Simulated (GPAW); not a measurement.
Input of a GPAW 26.7.0 run:

run.py

```python
from ase import Atoms
from ase.filters import FrechetCellFilter
from ase.io import write
from ase.optimize import BFGS
from ase.units import GPa
from gpaw import GPAW, PW, setup_paths

setup_paths.insert(0, '.')

atoms = Atoms(['Ga', 'Ga'],
              cell=[[1.383, -4.0265, 0.0],
                    [1.383, 4.0265, 0.0],
                    [-0.1174474948, 0.0, 3.3299294416]],
              scaled_positions=[[0.131, 0.869, 0.75],
                                [0.869, 0.131, 0.25]],
              pbc=True)

calc = GPAW(mode=PW(600),
            xc='PBEsol',
            kpts={'size': (7, 7, 6), 'gamma': True},
            occupations={'name': 'fermi-dirac', 'width': 0.05},
            nbands=10,
            convergence={'density': 1e-05, 'forces': 0.0001},
            maxiter=150,
            txt='gpaw.txt')
atoms.calc = calc
opt = BFGS(FrechetCellFilter(atoms, scalar_pressure=20 * GPa), trajectory='relax.traj', logfile='-')
done = opt.run(fmax=0.02, steps=60)
calc.write('gs.gpw')
write('result.traj', atoms)
print('Converged:', done)
print('Cell:', atoms.cell.cellpar().round(4))
print('Volume:', round(atoms.get_volume(), 4))
print(atoms.get_scaled_positions().round(5))
```

Potentials or basis: PAW data sets generated in the run's folder for this functional, pw.

The run is started by

```console
$ gpaw-setup -f PBEsol Ga
$ OMP_NUM_THREADS=1 python run.py
```

Question: Estimate the band gap on the k mesh.

Answer: None (metal or under the smearing width).

Question: Estimate the space group after relaxing (to 0.05 Å).

Answer: C2/c (No. 15).

Question: What does it give for the relaxed volume?

Answer: 14.94 Å³/atom.

Question: Estimate the relaxed cell.

Answer: a = 3.948 Å, b = 3.948 Å, c = 3.112 Å, α = 91.51°, β = 91.51°, γ = 141.84°.

Stress tensor (GPa, compression positive):
```
20.00  0.00 -0.11
 0.00 19.90  0.00
-0.11  0.00 19.82
```

Caveat: the real-space grid changes only in steps as the cell moves; the volume moved by over 15 % at a fixed basis, so the end points are rough; the program warned that so skewed a cell can give wrong results.

Cost: the PBEsol cell relaxation behind this (2 atoms in its input) needed 5.7 min (wall time) on one thread of Arm Neoverse V1. The host was shared with other jobs, which can slow a run.
